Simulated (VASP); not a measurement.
**V2O5: single point with PBE+D3(BJ)**

Crystal: V2O5.

```xyz
14
Lattice="3.5640 0.0000 0.0000 0.0000 11.5120 0.0000 0.0000 0.0000 4.3680" Properties=species:S:1:pos:R:3 pbc="T T T"
V     0.0000    9.7988    0.4731
V     0.0000    1.7132    0.4731
V     1.7820    4.0428    3.8949
V     1.7820    7.4692    3.8949
O     0.0000    9.8347    2.0486
O     0.0000    1.6773    2.0486
O     1.7820    4.0787    2.3194
O     1.7820    7.4333    2.3194
O     0.0000    7.8408    4.3549
O     0.0000    3.6712    4.3549
O     1.7820    2.0848    0.0131
O     1.7820    9.4272    0.0131
O     0.0000    0.0000    4.3636
O     1.7820    5.7560    0.0044
```

| Item | Value |
| --- | --- |
| Program | VASP 6.6.1 |
| Task | single point |
| Functional | PBE |
| Dispersion | D3(BJ) |
| Potentials or basis | VASP PAW PBE potentials, release 64 (V_sv, O) |
| Cutoff | 520 eV |
| k mesh | 6 × 2 × 4 |
| Occupations | gaussian, width 0.1 eV |
| Spin | no spin polarisation |

- Pressure: 3.2 GPa
- Largest force: 0.952 eV/Å
- Band gap on the k mesh: 1.81 eV, indirect (least direct gap 2.06 eV)
- Dispersion energy per atom: -0.163 eV

Forces in eV/Å, atoms in the order of the input:
```
V    0.000  0.079 -0.693
V    0.000 -0.079 -0.693
V    0.000  0.079  0.693
V    0.000 -0.079  0.693
O    0.000  0.041  0.951
O    0.000 -0.041  0.951
O    0.000  0.041 -0.951
O    0.000 -0.041 -0.951
O    0.000 -0.084  0.038
O    0.000  0.084  0.038
O    0.000 -0.084 -0.038
O    0.000  0.084 -0.038
O    0.000  0.000 -0.108
O    0.000  0.000  0.108
```

Stress tensor (GPa, compression positive):
```
1.34 0.00 0.00
0.00 2.50 0.00
0.00 0.00 5.69
```

Levels at points of the mesh, in eV from the valence-band top:
| k point | band 53 | band 54 | band 55 | band 56 | band 57 | band 58 | band 59 | band 60 |
| --- | --- | --- | --- | --- | --- | --- | --- | --- |
| (0.00, 0.00, 0.00) | -0.92 | -0.75 | -0.67 | -0.60 | 1.81 | 1.96 | 3.25 | 3.34 |
| (0.50, 0.00, 0.00) | -0.68 | -0.68 | -0.58 | -0.58 | 2.33 | 2.33 | 3.02 | 3.02 |
| (0.00, 0.50, 0.00) | -0.75 | -0.75 | -0.67 | -0.67 | 1.88 | 1.88 | 3.30 | 3.30 |
| (0.50, 0.50, 0.00) | -0.65 | -0.65 | -0.51 | -0.51 | 2.40 | 2.40 | 3.00 | 3.00 |
| (0.00, 0.00, 0.50) | -0.69 | -0.39 | -0.26 | -0.13 | 1.93 | 2.09 | 3.34 | 3.40 |
| (0.50, 0.00, 0.50) | -0.17 | -0.17 | 0.00 | 0.00 | 2.36 | 2.36 | 3.12 | 3.12 |
| (0.00, 0.50, 0.50) | -0.55 | -0.55 | -0.19 | -0.19 | 2.01 | 2.01 | 3.37 | 3.37 |
| (0.50, 0.50, 0.50) | -0.05 | -0.05 | -0.01 | -0.01 | 2.41 | 2.41 | 3.08 | 3.08 |

Run time: 11 min on 1 thread of Intel(R) Xeon(R) Platinum 8488C (Sapphire Rapids), with other jobs on the host, peak memory 0.41 GiB.

A k mesh can miss the band edges. As with any semilocal functional, this PBE gap is likely too small.
